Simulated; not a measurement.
AlGaN2:

```
CELL_PARAMETERS angstrom
3.14528 0.00000 0.00000
-1.57264 2.72389 0.00000
0.00000 0.00000 5.09689
ATOMIC_POSITIONS crystal
Ga 0.66667 0.33333 0.49717
Al 0.00000 0.00000 0.99926
N 0.00000 0.00000 0.62816
N 0.66667 0.33333 0.11180
```

The cell comes from a database or a generator and needn't be the stable form of this composition.

Base run:

- Program: an electronic-structure code
- Functional: HSE06
- Potentials or basis: built-in PAW
- Cutoff: 420 eV (not typed: the program's choice for these potentials)
- k mesh: 6 × 6 × 4
- Occupations: fermi-dirac, width 0.05 eV
- Spin: no spin polarisation

Its results: band gap on the k mesh 4.19 eV, direct; pressure -0.7 GPa; largest force 0.119 eV/Å.

The run is repeated on the same cell with these changes: functional from HSE06 to PBE0. What comes out?

Band gap on the k mesh 4.90 eV, direct; pressure -0.9 GPa; largest force 0.122 eV/Å.

Caveats: the PAW data sets come from PBE, with cores solved anew for the run's functional, which leaves a small shift of forces and pressure; the thresholds are loose for stress.

Wall time of the runs with 4 atoms in the input: PBE0 band structure, 39 s; HSE06 band structure, 47 s. They ran on one NVIDIA H100 GPU, with 2 threads of AMD EPYC 7R13 (Zen 3). This isn't a like-for-like benchmark. The hosts were shared, so the times are rough. The program was a development build.
